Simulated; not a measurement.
**YbS: the effect of functional**

The system is YbS.

```
CELL_PARAMETERS angstrom
0.00000 2.83850 2.83850
2.83850 0.00000 2.83850
2.83850 2.83850 0.00000
ATOMIC_POSITIONS crystal
Yb 0.50000 0.50000 0.50000
S 0.00000 0.00000 0.00000
```

Alike in all runs:

- Program: an electronic-structure code
- Task: band structure
- Potentials or basis: all-electron LAPW, scalar-relativistic
- Basis error allowed: 0.001 eV/atom
- k mesh: 8 × 8 × 8
- Occupations: fermi-dirac, width 0.05 eV
- Spin: collinear spin, ferromagnetic start
- Starting moments: [1.0, 0.0] μB

```tsv
functional	cutoff	pressure (GPa)
PBE	229 eV (chosen from the basis error)	-2.7
LDA	230 eV (chosen from the basis error)	?
PBEsol	230 eV (chosen from the basis error)	-6.3
```

Task: What does the run with functional LDA give?

Result: Pressure -8.7 GPa.

Caveats: an open f shell can end in a state above the lowest; the starting moments weren't kept.

Wall times with 2 atoms in the input: LDA band structure, 17 s; PBEsol band structure, 18 s; PBE band structure, 19 s. They ran on 2 threads of Intel Xeon 6975P-C (Granite Rapids). This isn't a like-for-like benchmark. The hosts were shared, and the program was a development build.
